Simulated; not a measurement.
# TiSe (P6_3/mmc): reference runs, part 2 of 2

The steps go on from the part before.

## Step 4: Single point, PBEsol, 16.03 Å³/atom (volume scaled by 0.94)

Contents of input.yaml:

```yaml
crystal:
  lattice:
    - [3.4863469609, 0.0, 0.0]
    - [-1.7431734805, 3.0192650346, 0.0]
    - [0.0, 0.0, 6.0930255962]
  atoms:
    - { symbol: Se, position: [0.6666666667, 0.3333333333, 0.75] }
    - { symbol: Se, position: [0.3333333333, 0.6666666667, 0.25] }
    - { symbol: Ti, position: [0.0, 0.0, 0.5] }
    - { symbol: Ti, position: [0.0, 0.0, 0.0] }
hamiltonian:
  xc: pbesol
  pseudopotentials: { kind: paw }
kpoints:
  mp_grid: { grid: [9, 9, 5] }
scf:
  occupations: { method: fermi_dirac, width: 0.05 }
output:
  forces: true
  stress: true
  eigenvalues: true
```

The run is started by

```bash
$ dft run input.yaml --threads 2 --pin off --max-ram 5632MiB --backend cpu --events-out ev --progress --plain --runs-dir out
```

It took 2 s on 2 threads of Intel Xeon 6975P-C (Granite Rapids), shared host; peak memory 0.41 GiB.

Results (log left out):

| Property | Result |
| --- | --- |
| Free energy | -15800.6965 eV |
| Pressure | 7.9 GPa |
| Band gap on the k mesh | none (metal or under the smearing width) |

Caveat: the PAW data sets come from PBE, with cores solved anew for the run's functional, which leaves a small shift of forces and pressure.

## Step 5: Single point, PBEsol, 16.38 Å³/atom (volume scaled by 0.96)

input.yaml, as its differences from that of step 4:

```diff
@@ -2,5 +2,5 @@
   lattice:
-    - [3.4863469609, 0.0, 0.0]
-    - [-1.7431734805, 3.0192650346, 0.0]
-    - [0.0, 0.0, 6.0930255962]
+    - [3.510899509, 0.0, 0.0]
+    - [-1.7554497545, 3.040528165, 0.0]
+    - [0.0, 0.0, 6.1359356409]
   atoms:
```

The run is started by

```bash
$ dft run input.yaml --threads 2 --pin off --max-ram 5632MiB --backend cpu --events-out ev --progress --plain --runs-dir out
```

Run time: 1.8 s. Hardware: 2 threads of Intel Xeon 6975P-C (Granite Rapids), shared host; peak memory 0.41 GiB.

It converged, with:

| Item | Value |
| --- | --- |
| Free energy | -15800.7502 eV |
| Pressure | 4.7 GPa |
| Band gap on the k mesh | none (metal or under the smearing width) |

Caveat: the PAW data sets come from PBE, with cores solved anew for the run's functional, which leaves a small shift of forces and pressure.

## Step 6: Single point, PBEsol, 16.72 Å³/atom (volume scaled by 0.98)

input.yaml, as its differences from that of step 5:

```diff
@@ -2,5 +2,5 @@
   lattice:
-    - [3.510899509, 0.0, 0.0]
-    - [-1.7554497545, 3.040528165, 0.0]
-    - [0.0, 0.0, 6.1359356409]
+    - [3.5351133742, 0.0, 0.0]
+    - [-1.7675566871, 3.0614979874, 0.0]
+    - [0.0, 0.0, 6.1782537757]
   atoms:
```

Potentials or basis: built-in PAW.

The run is started by

```bash
$ dft run input.yaml --threads 2 --pin off --max-ram 5632MiB --backend cpu --events-out ev --progress --plain --runs-dir out
```

It took 1.5 s on 2 threads of Intel Xeon 6975P-C (Granite Rapids), shared host; peak memory 0.41 GiB.

Results (log left out):

* Free energy: -15800.7782 eV
* Pressure: 1.9 GPa
* Band gap on the k mesh: none (metal or under the smearing width)

Caveat: the PAW data sets come from PBE, with cores solved anew for the run's functional, which leaves a small shift of forces and pressure.

## Step 7: Single point, PBEsol, 17.06 Å³/atom

input.yaml, as its differences from that of step 6:

```diff
@@ -2,5 +2,5 @@
   lattice:
-    - [3.5351133742, 0.0, 0.0]
-    - [-1.7675566871, 3.0614979874, 0.0]
-    - [0.0, 0.0, 6.1782537757]
+    - [3.559, 0.0, 0.0]
+    - [-1.7795, 3.0821844121, 0.0]
+    - [0.0, 0.0, 6.22]
   atoms:
```

The run is started by

```bash
$ dft run input.yaml --threads 2 --pin off --max-ram 5632MiB --backend cpu --events-out ev --progress --plain --runs-dir out
```

It took 2 s on 2 threads of Intel Xeon 6975P-C (Granite Rapids), shared host; peak memory 0.41 GiB.

Results (log left out):

```
Free energy            : -15800.7834 eV
Pressure               : -0.6 GPa
Band gap on the k mesh : none (metal or under the smearing width)
```

Caveat: the PAW data sets come from PBE, with cores solved anew for the run's functional, which leaves a small shift of forces and pressure.

## Step 8: Single point, PBEsol, 17.40 Å³/atom (volume scaled by 1.02)

input.yaml, as its differences from that of step 7:

```diff
@@ -2,5 +2,5 @@
   lattice:
-    - [3.559, 0.0, 0.0]
-    - [-1.7795, 3.0821844121, 0.0]
-    - [0.0, 0.0, 6.22]
+    - [3.5825702233, 0.0, 0.0]
+    - [-1.7912851117, 3.1025968243, 0.0]
+    - [0.0, 0.0, 6.2611932535]
   atoms:
```

The run is started by

```bash
$ dft run input.yaml --threads 2 --pin off --max-ram 5632MiB --backend cpu --events-out ev --progress --plain --runs-dir out
```

Run time: 1.9 s. Hardware: 2 threads of Intel Xeon 6975P-C (Granite Rapids), shared host; peak memory 0.42 GiB.

The run converged. Its results:

```
Free energy            : -15800.7679 eV
Pressure               : -2.9 GPa
Band gap on the k mesh : none (metal or under the smearing width)
```

Caveat: the PAW data sets come from PBE, with cores solved anew for the run's functional, which leaves a small shift of forces and pressure.

## Step 9: Single point, PBEsol, 17.74 Å³/atom (volume scaled by 1.04)

input.yaml, as its differences from that of step 8:

```diff
@@ -2,5 +2,5 @@
   lattice:
-    - [3.5825702233, 0.0, 0.0]
-    - [-1.7912851117, 3.1025968243, 0.0]
-    - [0.0, 0.0, 6.2611932535]
+    - [3.6058343182, 0.0, 0.0]
+    - [-1.8029171591, 3.1227441214, 0.0]
+    - [0.0, 0.0, 6.3018514918]
   atoms:
```

Potentials or basis: built-in PAW.

The run is started by

```bash
$ dft run input.yaml --threads 2 --pin off --max-ram 5632MiB --backend cpu --events-out ev --progress --plain --runs-dir out
```

Run time: 2.3 s. Hardware: 2 threads of Intel Xeon 6975P-C (Granite Rapids), shared host; peak memory 0.42 GiB.

The run converged. Its results:

- Free energy: -15800.7341 eV
- Pressure: -5.0 GPa
- Band gap on the k mesh: none (metal or under the smearing width)

Caveat: the PAW data sets come from PBE, with cores solved anew for the run's functional, which leaves a small shift of forces and pressure.

## Step 10: Single point, PBEsol, 18.08 Å³/atom (volume scaled by 1.06)

input.yaml, as its differences from that of step 9:

```diff
@@ -2,5 +2,5 @@
   lattice:
-    - [3.6058343182, 0.0, 0.0]
-    - [-1.8029171591, 3.1227441214, 0.0]
-    - [0.0, 0.0, 6.3018514918]
+    - [3.628802035, 0.0, 0.0]
+    - [-1.8144010175, 3.1426347476, 0.0]
+    - [0.0, 0.0, 6.3419917555]
   atoms:
```

The run is started by

```bash
$ dft run input.yaml --threads 2 --pin off --max-ram 5632MiB --backend cpu --events-out ev --progress --plain --runs-dir out
```

Wall time 2.2 s (2 threads of Intel Xeon 6975P-C (Granite Rapids), shared host); peak memory 0.42 GiB.

It converged, with:

| Property | Result |
| --- | --- |
| Free energy | -15800.6838 eV |
| Pressure | -6.8 GPa |
| Band gap on the k mesh | none (metal or under the smearing width) |

Caveat: the PAW data sets come from PBE, with cores solved anew for the run's functional, which leaves a small shift of forces and pressure.

## Step 11: Equation of state, PBEsol

No new run: the results of the series are fitted here.

What came out:

```
Equilibrium volume                        : 16.97 Å³/atom
Bulk modulus at fixed shape and positions : 123 GPa
Pressure derivative of the bulk modulus   : 4.5
```

Energy against volume, from the lowest point:
```
volume (Å³/atom)  energy (meV/atom)
          16.034              21.72
          16.375               8.30
          16.716               1.28
          17.058               0.00
          17.399               3.86
          17.740              12.32
          18.081              24.90
```

Caveat: the cell was scaled at fixed shape and fractional positions, which overstates the stiffness of a crystal with free parameters, most of all of layers and chains.

## Step 12: Summary

```csv
task,cell,gap on the mesh (eV),pressure (GPa)
single point,as given,none,-0.6
single point,"atoms moved at random, drawn with an rms of 0.05 Å",none,-0.4
equation of state,as given,-,-
```

Alike in all rows: level PBEsol; potentials or basis built-in PAW; no spin polarisation; k mesh 9 × 9 × 5; cutoff (eV) 420; smearing fermi-dirac 0.05 eV.

Caveats: the PAW data sets come from PBE, with cores solved anew for the run's functional, which leaves a small shift of forces and pressure (some runs); the cell was scaled at fixed shape and fractional positions, which overstates the stiffness of a crystal with free parameters, most of all of layers and chains (some runs).

Absolute energies hang on the potentials; compare differences alone.
